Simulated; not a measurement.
TaP, 4 atoms in the cell. The structure is tetragonal, space group I4_1md (No. 109). Conventional cell: a = 3.325 Å, b = 3.325 Å, c = 11.401 Å, α = 90.00°, β = 90.00°, γ = 90.00°. Ta (site symmetry 2mm) is surrounded by 6 P at 2.53 to 2.54 Å. Around P (site symmetry 2mm) lie 6 Ta at 2.53 to 2.54 Å. The cell is a database's computed one.

| Quantity | Value |
| --- | --- |
| Program | unnamed code |
| Task | band structure |
| Functional | PBEsol |
| Potentials or basis | built-in PAW |
| Cutoff | 420 eV (not typed: the program's choice for these potentials) |
| k mesh | 11 × 11 × 11 |
| Occupations | fermi-dirac, width 0.05 eV |
| Spin | no spin polarisation |
| Path | [["G", "X", "Y", "S", "G", "Z", "S1", "N", "P", "Y1", "Z"], ["X", "P"]] |
| Points for each segment of the path | 14 |

Potentials or basis: built-in PAW.

Launch:

```bash
$ dft run input.yaml --threads 2 --pin off --max-ram 5632MiB --backend cpu --events-out ev --progress --plain --runs-dir out
```

Hardware: 2 threads of Intel(R) Xeon(R) Platinum 8175M CPU @ 2.50GHz (Skylake/Cascade Lake), on a shared host.

Estimate the wall time of this run.

Wall time 17 s on 2 threads of Intel(R) Xeon(R) Platinum 8175M CPU @ 2.50GHz (Skylake/Cascade Lake) (shared host), peak memory 0.55 GiB. Counts: scf iterations 6, plane waves 1215, k points 126, bands 28.
